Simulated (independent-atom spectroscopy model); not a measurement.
# Photoelectron survey of TaTl₃Se₄

Material: TaTl₃Se₄, density 7.289 g/cm³ (from a DFT-relaxed cell). Simulated survey. Each area is atoms × Dirac-Hartree-Slater cross section × dipole angular factor (unpolarised light) × TPP-2M mean free path, with flat transmission and tabulated elemental binding energies, so there are no chemical shifts. The TPP-2M gap parameter is set to 0, which shortens the paths if the solid is an insulator. Listed are full shells bound by more than 14 eV, with kinetic energy above 150 eV and area above 1 % of the strongest (a doublet is listed only if both partners pass the cuts on binding and kinetic energy, and then whole if its stronger partner passes 1 %); Auger lines and the 2s levels of N, O and F are left out, and shallow levels are bands in real solids.

Input settings:

```yaml
task: "xps"
elements: ["Ta", "Tl", "Se"]
counts: [1, 3, 4]
density: 7.289   # g/cm^3
photon_energy: 1486.7   # eV
source_analyser_angle: 54.7   # deg
valence_electrons: 38
tpp_gap_parameter: 0.0   # eV
```

Conditions: photon energy 1486.7 eV, 54.7° between source and analyser.

| binding energy (eV) | assignment | relative intensity |
| --- | --- | --- |
| 21.6 | Ta 4f7/2 | 14.5 |
| 23.5 | Ta 4f5/2 | 11.4 |
| 32.7 | Ta 5p3/2 | 2.3 |
| 42.2 | Ta 5p1/2 | 1.0 |
| 54.6 | Se 3d5/2 | 16.1 |
| 55.5 | Se 3d3/2 | 11.1 |
| 69.7 | Ta 5s | 1.1 |
| 73.5 | Tl 5p3/2 | 11.1 |
| 94.6 | Tl 5p1/2 | 4.4 |
| 117.8 | Tl 4f7/2 | 100.0 |
| 122.2 | Tl 4f5/2 | 78.4 |
| 136.0 | Tl 5s | 4.5 |
| 160.7 | Se 3p3/2 | 33.8 |
| 166.5 | Se 3p1/2 | 17.5 |
| 226.4 | Ta 4d5/2 | 25.1 |
| 229.6 | Se 3s | 15.6 |
| 237.9 | Ta 4d3/2 | 17.2 |
| 385.0 | Tl 4d5/2 | 93.0 |
| 400.9 | Ta 4p3/2 | 12.3 |
| 405.7 | Tl 4d3/2 | 62.5 |
| 463.4 | Ta 4p1/2 | 4.8 |
| 563.4 | Ta 4s | 3.9 |
| 609.5 | Tl 4p3/2 | 39.0 |
| 720.5 | Tl 4p1/2 | 12.1 |
| 846.2 | Tl 4s | 9.8 |

**Question.** How do the shares of the listed intensity compare with the atomic fractions?

**Answer.** Tl: 68.9 % of the intensity, 37.5 % of the atoms; Se: 15.6 % of the intensity, 50.0 % of the atoms; Ta: 15.5 % of the intensity, 12.5 % of the atoms. Subshell cross sections and mean free paths differ from peak to peak.
